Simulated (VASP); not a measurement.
# Si (a cell with a defect) in VASP: settings compared

Aim: see how the results for Si (a cell with a defect) move with the level of theory and the settings. Levels: LDA, PBEsol. Tasks: single point.

Everything below comes from runs of VASP 6.6.1. Logs are shortened: lines on timing, memory, paths and dates and some standing lists are left out, and cuts for length are marked.

### Step 1. The structure

The cell holds a defect, 23 atoms: a = 11.534 Å, b = 7.689 Å, c = 7.689 Å, α = 60.00°, β = 60.00°, γ = 60.00°.

### Step 2. Single point, LDA, collinear spin, ferromagnetic start

INCAR

```
ALGO     = Normal         # electronic algorithm
EDIFF    = 1E-5           # SCF threshold, eV
ENCUT    = 350            # plane-wave cutoff, eV
ISIF     = 2              # what is computed and relaxed
ISMEAR   = 0              # smearing method
ISPIN    = 2              # spin polarisation
ISYM     = 0            
LASPH    = T              # aspherical terms in the spheres
LCHARG   = F              # write CHGCAR
LORBIT   = 11             # projections on sites
LREAL    = Auto         
LWAVE    = F              # write WAVECAR
MAGMOM   = 0 0 0 0 0 0 0 0 0 0 0 0.75 0.75 0.75 0 0 0 0 0 0.75 0 0 0 # initial moments
NELECT   = 91.0         
NELM     = 120            # most SCF steps
NUPDOWN  = 3              # fixed moment
PREC     = Accurate       # precision mode
SIGMA    = 0.03           # smearing width, eV
```

KPOINTS

```
k-points
0
Gamma
  2 3 3
```

POSCAR

```
Si                                      
1.0
    0.0000000000      8.1555000000      8.1555000000
    5.4370000000      0.0000000000      5.4370000000
    5.4370000000      5.4370000000      0.0000000000
  Si            
    23
Direct
     0.9988644568196917    0.0014391753154177    0.5015369956374441
     0.9986868252762925    0.5000029894086657    0.0019600088089616
     0.0000260105860472    0.4981590471738072    0.5009812638449583
     0.3295015959813825    0.0000167494329164    0.0008067768532833
     0.3281206651984724    0.0014208618941822    0.5058562796567109
     0.3288787155704308    0.5036101292929285    0.0022956413510873
     0.3319312607703607    0.5002483184498751    0.5010233986768526
     0.6653767668820303    0.0052745565898838    0.0054637925808149
     0.6689580717198303    0.0030007153929532    0.4927922539234638
     0.6684577437439820    0.4939120254727055    0.0027041354402581
     0.6668523507054381    0.5003509501132005    0.5005318949842036
     0.0780923003325485    0.1212427474909649    0.1224676497945939
     0.0772846807069325    0.1191776817867637    0.6452534273289368
     0.0785597890804587    0.6385303570081797    0.1222160938342495
     0.0807788606520326    0.6261883057606593    0.6268245094187149
     0.4121305135648169    0.1264466098089826    0.1285351497160109
     0.4179494548400054    0.1236761407385754    0.6241992403120576
     0.4176653631701792    0.6235698286035817    0.1244689595496001
     0.4160863581506093    0.6253264632180020    0.6262101881316680
     0.7685669915000769    0.1171658970219881    0.1157546373521775
     0.7485702901010900    0.1232041377288230    0.6289986195064728
     0.7485285984071034    0.6289624614601381    0.1233880794342555
     0.7496673362401933    0.6267778508368163    0.6265120038632432
```

Potentials or basis: VASP PAW LDA potentials, release 64 (Si).

Command:

```sh
$ cat potpaw_LDA.64/Si/POTCAR > POTCAR
$ mpirun -np 1 vasp_std > vasp.out
```

OUTCAR:

```text
EDIFF = 1E-5
   ENCUT = 350
   ISIF = 2
   ISMEAR = 0
   ISPIN = 2
   ISYM = 0
   LASPH = T
   LORBIT = 11
   LREAL = Auto
   NELECT = 91.0
   NELM = 120
   NUPDOWN = 3
   PREC = Accurate

 ion  position               nearest neighbor table
   1  0.999  0.001  0.502-  15 2.36  21 2.36  12 2.38  13 2.38
   2  0.999  0.500  0.002-  15 2.36  22 2.36  14 2.38  12 2.38
   3  0.000  0.498  0.501-  15 2.35  23 2.36  14 2.38  13 2.38
   4  0.330  0.000  0.001-  18 2.36  17 2.36  12 2.37  16 2.37
   5  0.328  0.001  0.506-  17 2.36  19 2.36  13 2.36  16 2.37
   6  0.329  0.504  0.002-  18 2.36  14 2.36  19 2.36  16 2.37
   7  0.332  0.500  0.501-  19 2.36  18 2.36  17 2.36  15 2.37
   8  0.665  0.005  0.005-  22 2.36  21 2.36  20 2.37  16 2.39
   9  0.669  0.003  0.493-  21 2.36  23 2.36  17 2.36  20 2.37
  10  0.668  0.494  0.003-  22 2.36  18 2.36  23 2.36  20 2.37
  11  0.667  0.500  0.501-  19 2.36  23 2.36  22 2.37  21 2.37
  12  0.078  0.121  0.122-   4 2.37   2 2.38   1 2.38
  13  0.077  0.119  0.645-   5 2.36   3 2.38   1 2.38
  14  0.079  0.639  0.122-   6 2.36   2 2.38   3 2.38
  15  0.081  0.626  0.627-   3 2.35   2 2.36   1 2.36   7 2.37
  16  0.412  0.126  0.129-   6 2.37   5 2.37   4 2.37   8 2.39
  17  0.418  0.124  0.624-   5 2.36   9 2.36   7 2.36   4 2.36
  18  0.418  0.624  0.124-   6 2.36  10 2.36   4 2.36   7 2.36
  19  0.416  0.625  0.626-   6 2.36  11 2.36   5 2.36   7 2.36
  20  0.769  0.117  0.116-  10 2.37   9 2.37   8 2.37
  21  0.749  0.123  0.629-   1 2.36   9 2.36   8 2.36  11 2.37
  22  0.749  0.629  0.123-   2 2.36  10 2.36   8 2.36  11 2.37
  23  0.750  0.627  0.627-   3 2.36  10 2.36   9 2.36  11 2.36

IMPORTANT INFORMATION: All symmetrisations will be switched off!
NOSYMM: (Re-)initialisation of all symmetry stuff for point group C_1.

----------------------------------------------------------------------------------------

                                     Primitive cell

  volume of cell :     482.1690

  direct lattice vectors                    reciprocal lattice vectors
     0.000000000  8.155500000  8.155500000    -0.061308320  0.061308320  0.061308320
     5.437000000  0.000000000  5.437000000     0.091962479 -0.091962479  0.091962479
     5.437000000  5.437000000  0.000000000     0.091962479  0.091962479 -0.091962479

  length of vectors
    11.533618708  7.689079139  7.689079139     0.106189124  0.159283687  0.159283687

  position of ions in fractional coordinates (direct lattice)
     0.998864457  0.001439175  0.501536996
     0.998686825  0.500002989  0.001960009
     0.000026011  0.498159047  0.500981264
     0.329501596  0.000016749  0.000806777
     0.328120665  0.001420862  0.505856280
     0.328878716  0.503610129  0.002295641
[... 15 lines left out ...]
     0.748528598  0.628962461  0.123388079
     0.749667336  0.626777851  0.626512004

  ion indices of the primitive-cell ions
   primitive index   ion index
                 1           1
                 2           2
                 3           3
                 4           4
                 5           5
                 6           6
[... 15 lines left out ...]
                22          22
                23          23

----------------------------------------------------------------------------------------

 KPOINTS: k-points

Automatic generation of k-mesh.
 Grid dimensions read from file:
 generate k-points for:    2    3    3

 Generating k-lattice:

  Cartesian coordinates                     Fractional coordinates (reciprocal lattice)
    -0.030654160  0.030654160  0.030654160     0.500000000  0.000000000  0.000000000
     0.030654160 -0.030654160  0.030654160     0.000000000  0.333333333  0.000000000
     0.030654160  0.030654160 -0.030654160     0.000000000  0.000000000  0.333333333

  Length of vectors
     0.053094562  0.053094562  0.053094562

  Shift w.r.t. Gamma in fractional coordinates (k-lattice)
     0.000000000  0.000000000  0.000000000

 WARNING: IBZKPT: internal override: KBLOWUP is changed to .FALSE.
      ... skipping the blow-up phase ...

 Subroutine IBZKPT returns following result:
 ===========================================

 Found     10 irreducible k-points:

 Following reciprocal coordinates:
            Coordinates               Weight
  0.000000  0.000000  0.000000      1.000000
  0.500000  0.000000  0.000000      1.000000
  0.000000  0.333333  0.000000      2.000000
  0.500000  0.333333  0.000000      2.000000
  0.000000  0.000000  0.333333      2.000000
  0.500000  0.000000  0.333333      2.000000
  0.000000  0.333333  0.333333      2.000000
  0.500000  0.333333  0.333333      2.000000
  0.000000 -0.333333  0.333333      2.000000
  0.500000 -0.333333  0.333333      2.000000
   k-points           NKPTS =     10   k-points in BZ     NKDIM =     10   number of bands    NBANDS=     59
   number of dos      NEDOS =    301   number of ions     NIONS =     23
   total plane-waves  NPLWV = 161280
   dimension x,y,z NGX =    70 NGY =   48 NGZ =   48
   dimension x,y,z NGXF=   140 NGYF=   96 NGZF=   96
   ions per type =              23
   NGX,Y,Z   is equivalent  to a cutoff of  10.09, 10.38, 10.38 a.u.
   NGXF,Y,Z  is equivalent  to a cutoff of  20.18, 20.76, 20.76 a.u.
 SYSTEM =  unknown system
   PREC   = accura    normal or accurate (medium, high low for compatibility)
   ISTART =      0    job   : 0-new  1-cont  2-samecut
   ICHARG =      2    charge: 1-file 2-atom 10-const
   ISPIN  =      2    spin polarized calculation?
   LNONCOLLINEAR =      F non collinear calculations
   LSORBIT =      F    spin-orbit coupling
   LASPH  =      T    aspherical Exc in radial PAW
   ENCUT  =  350.0 eV  25.72 Ry    5.07 a.u.  17.59 11.73 11.73*2*pi/ulx,y,z
   NELM   =    120;   NELMIN=  2; NELMDL= -5     # of ELM steps
   EDIFF  = 0.1E-04   stopping-criterion for ELM
   LREAL  =      T    real-space projection
   EDIFFG = 0.1E-03   stopping-criterion for IOM
   NSW    =      0    number of steps for IOM
   IBRION =     -1    ionic relax: 0-MD 1-quasi-New 2-CG
   NFREE  =      0    steps in history (QN), initial steepest desc. (CG)
   ISIF   =      2    stress and relaxation
   ISYM   =      0    0-nonsym 1-usesym 2-fastsym
   POTIM  = 0.5000    time-step for ionic-motion
   TEBEG  =    0.0;   TEEND  =   0.0 temperature during run
   PSTRESS=    0.0 pullay stress
   NELECT =      91.0000    total number of electrons
   NUPDOWN=       3.0000    fix difference up-down
   EMIN   =  10.00;   EMAX   =-10.00  energy-range for DOS
   EFERMI =   0.00;   METHOD = LEGACY
   ISMEAR =     0;   SIGMA  =   0.03  broadening in eV -4-tet -1-fermi 0-gaus
   EFERMI_NEDOS =   21; number of points for ismear=-14 and -15
   IALGO  =     38    algorithm
   IMIX   =      4    mixing-type and parameters
     AMIX     =   0.40;   BMIX     =  1.00
     AMIX_MAG =   1.60;   BMIX_MAG =  1.00
  volume/ion in A,a.u.               =      20.96       141.47
  Fermi-wavevector in a.u.,A,eV,Ry     =   0.939050  1.774548 11.997829  0.881816
  Thomas-Fermi vector in A             =   2.066324
   LORBIT       =     11    0 simple, 1 ext, 2 COOP (PROOUT), +10 PAW based schemes
   GGA     = CA    functional components
   LHFCALC =     F    Hartree Fock is set to
   AEXX    =    0.0000 exact exchange contribution
   IVDW    =     0    specifies the selected vdW correction
   LEPSILON=     F    determine dielectric tensor
   LRPA    =     F    only Hartree local field effects (RPA)
 spin polarized calculation
 Gauss-broadening in eV      SIGMA  =   0.03
  energy-cutoff  :      350.00
  volume of cell :      482.17
 maximum number of plane-waves:      7219
   NGX = 35   NGY = 23   NGZ = 23

 number of electron      90.9999999 magnetization       3.0000000

 Free energy of the ion-electron system (eV)
  ---------------------------------------------------
  ext. energy  EPLUGINS =         0.00000000
  ---------------------------------------------------
  free energy    TOTEN  =      -137.65925046 eV

  energy without entropy =     -137.65444936  energy(sigma->0) =     -137.65684991

 E-fermi :   4.6545     XC(G=0):  -9.4148

 val. band max:        5.7292501192   @ k =   0.0000   0.3333   0.0000
 cond. band min:       4.6746354025   @ k =   0.0000   0.3333   0.0000
 fundamental gap:     -1.0546147167
 Fermi energy:         5.7469042998

 spin component 1

 k-point     1 :       0.0000    0.0000    0.0000
  band No.  band energies     occupation
      1      -6.4916      1.00000
      2      -5.2307      1.00000
      3      -5.0270      1.00000
      4      -4.2662      1.00000
      5      -4.1941      1.00000
      6      -4.1090      1.00000
[... 589 lines left out ...]
     56       8.4942      0.00000
     57       8.6339      0.00000
 Fermi energy:         4.6545465321

 spin component 2

 k-point     1 :       0.0000    0.0000    0.0000
  band No.  band energies     occupation
      1      -6.3943      1.00000
      2      -5.1378      1.00000
      3      -4.9193      1.00000
      4      -4.1685      1.00000
      5      -4.0884      1.00000
      6      -4.0071      1.00000
[... 589 lines left out ...]
     56       8.5928      0.00000
     57       8.7478      0.00000
 [bands above 57 left out]

------------------------ aborting loop because EDIFF is reached ----------------------------------------

  FORCE on cell =-STRESS in cart. coord.  units (eV):
  Direction    XX          YY          ZZ          XY          YZ          ZX
  --------------------------------------------------------------------------------------
  -------------------------------------------------------------------------------------
  Total      -19.6581372    -20.2502207    -20.3292172     -0.4806181      0.6018575     -0.2812208
  in kB      -65.3211301    -67.2885376    -67.5510313     -1.5970240      1.9998850     -0.9344559
  external PRESSURE =     -66.7202330 kB  Pullay stress =       0.0000000 kB

 VOLUME and BASIS-vectors are now :
 -----------------------------------------------------------------------------
  energy-cutoff  :      350.00
  volume of cell :      482.17
      direct lattice vectors                 reciprocal lattice vectors
     0.000000000  8.155500000  8.155500000    -0.061308320  0.061308320  0.061308320
     5.437000000  0.000000000  5.437000000     0.091962479 -0.091962479  0.091962479
     5.437000000  5.437000000  0.000000000     0.091962479  0.091962479 -0.091962479

 POSITION                                       TOTAL-FORCE (eV/Angst)
 -----------------------------------------------------------------------------------
      2.73468     10.87310      8.15406        -0.002051      0.005082     -0.015393
      2.72917      8.15545     10.86331         0.001660     -0.009221      0.006837
      5.43233      2.72405      2.70870         0.012413     -0.007121     -0.000111
      0.00448      2.69164      2.68734        -0.013455      0.008945      0.010822
      2.75807      5.42633      2.68371        -0.004696      0.004304     -0.001272
      2.75061      2.69465      5.42030        -0.009639      0.004689      0.007815
[... 15 lines left out ...]
      4.09053      6.77549      9.52429         0.007295      0.004057     -0.017919
      6.81414      9.52026      9.52170         0.006673     -0.004965     -0.004804
 -----------------------------------------------------------------------------------
    total drift:                               -0.000457      0.004420      0.001265

  FREE ENERGIE OF THE ION-ELECTRON SYSTEM (eV)
  ---------------------------------------------------
  free  energy   TOTEN  =      -137.6592504618 eV

  energy  without entropy=     -137.6544493607  energy(sigma->0) =     -137.65684991

 total charge

# of ion       s       p       d       tot
------------------------------------------
    1        0.765   0.906   0.000   1.671
    2        0.764   0.908   0.000   1.673
    3        0.765   0.907   0.000   1.672
    4        0.764   0.913   0.000   1.677
    5        0.762   0.919   0.000   1.680
    6        0.762   0.920   0.000   1.682
[... 15 lines left out ...]
   22        0.762   0.921   0.000   1.683
   23        0.762   0.921   0.000   1.683
--------------------------------------------------
tot         17.705  20.638   0.000  38.343

 magnetization (x)

# of ion       s       p       d       tot
------------------------------------------
    1        0.004   0.025   0.000   0.029
    2        0.004   0.025   0.000   0.028
    3        0.004   0.025   0.000   0.028
    4        0.005   0.041   0.000   0.046
    5        0.002   0.033   0.000   0.035
    6        0.002   0.032   0.000   0.034
[... 15 lines left out ...]
   22        0.001   0.034   0.000   0.035
   23        0.001   0.036   0.000   0.036
--------------------------------------------------
tot          0.176   1.043   0.000   1.219
```

It took 3.1 min on 1 thread of Intel Xeon 6975P-C (Granite Rapids), shared host; peak memory 0.42 GiB.

Results:

```yaml
Free_energy: -137.6593 eV
Largest_force: 0.085 eV/Å
Net_moment: 3.00 μB per cell
Site_moments: Si +0.03, +0.05, +0.04, +0.12, +0.17 μB
Valence_electrons_inside_the_program's_atomic_spheres: Si 1.67, 1.68, 1.61, 1.69, 1.62
```

Forces on the atoms (eV/Å):
```
Si  -0.002  0.005 -0.015
Si   0.002 -0.009  0.007
Si   0.012 -0.007  0.000
Si  -0.013  0.009  0.011
Si  -0.005  0.004 -0.001
Si  -0.010  0.005  0.008
Si  -0.009  0.012  0.009
Si  -0.022  0.002  0.001
Si   0.000  0.000 -0.004
Si  -0.002  0.002 -0.002
Si   0.012 -0.012 -0.013
Si   0.055  0.044  0.048
Si  -0.052 -0.039  0.053
Si  -0.041  0.037 -0.037
Si  -0.001  0.005  0.004
Si   0.006  0.001  0.005
Si  -0.002 -0.004 -0.007
Si   0.000 -0.003 -0.002
Si   0.011 -0.002 -0.001
Si   0.041 -0.036 -0.041
Si   0.006 -0.014  0.001
Si   0.007  0.004 -0.018
Si   0.007 -0.005 -0.005
```

Caveat: the cell is charged against a uniform background, so pressure and absolute levels hang on convention; the cell was measured hot, at 618 K; the total moment is fixed, so each spin has its own Fermi level.

### Step 3. Single point, PBEsol, collinear spin, ferromagnetic start

INCAR: that of step 2 with these lines changed.

```diff
@@ -3,2 +3,3 @@
 ENCUT    = 350            # plane-wave cutoff, eV
+GGA      = PS             # functional
 ISIF     = 2              # what is computed and relaxed
```

KPOINTS is that of step 2.

POSCAR is that of step 2.

Potentials or basis: VASP PAW PBE potentials, release 64 (Si).

Command:

```sh
$ cat potpaw_PBE.64/Si/POTCAR > POTCAR
$ mpirun -np 1 vasp_std > vasp.out
```

Run time: 4.2 min. Hardware: 1 thread of Intel Xeon 6975P-C (Granite Rapids), shared host; peak memory 0.58 GiB.

It converged, with:

```
Free energy                                           : -133.0159 eV
Largest force                                         : 0.027 eV/Å
Net moment                                            : 3.00 μB per cell
Site moments                                          : Si +0.03, +0.04, +0.13, +0.05, +0.18 μB
Valence electrons inside the program's atomic spheres : Si 1.66, 1.67, 1.59, 1.60, 1.65, 1.61
```

Forces on the atoms (eV/Å):
```
Si   0.001  0.004 -0.002
Si   0.004  0.002  0.005
Si  -0.003 -0.006 -0.001
Si  -0.007  0.005  0.008
Si   0.002 -0.004 -0.006
Si  -0.005  0.001  0.002
Si  -0.008  0.012  0.009
Si  -0.003  0.001  0.000
Si  -0.005 -0.008  0.004
Si  -0.007  0.010 -0.010
Si   0.009 -0.009 -0.010
Si  -0.004 -0.007 -0.003
Si   0.004  0.016 -0.003
Si   0.014 -0.017  0.016
Si  -0.001  0.004  0.005
Si   0.003  0.002  0.005
Si  -0.007  0.001 -0.001
Si  -0.004  0.002  0.002
Si   0.008 -0.002  0.000
Si  -0.016  0.016  0.011
Si   0.007 -0.012 -0.006
Si   0.008 -0.003 -0.017
Si   0.011 -0.008 -0.007
```

Caveat: the cell is charged against a uniform background, so pressure and absolute levels hang on convention; the PAW data sets were made with another functional, which shifts forces and pressure a little; the cell was measured hot, at 618 K; the total moment is fixed, so each spin has its own Fermi level.
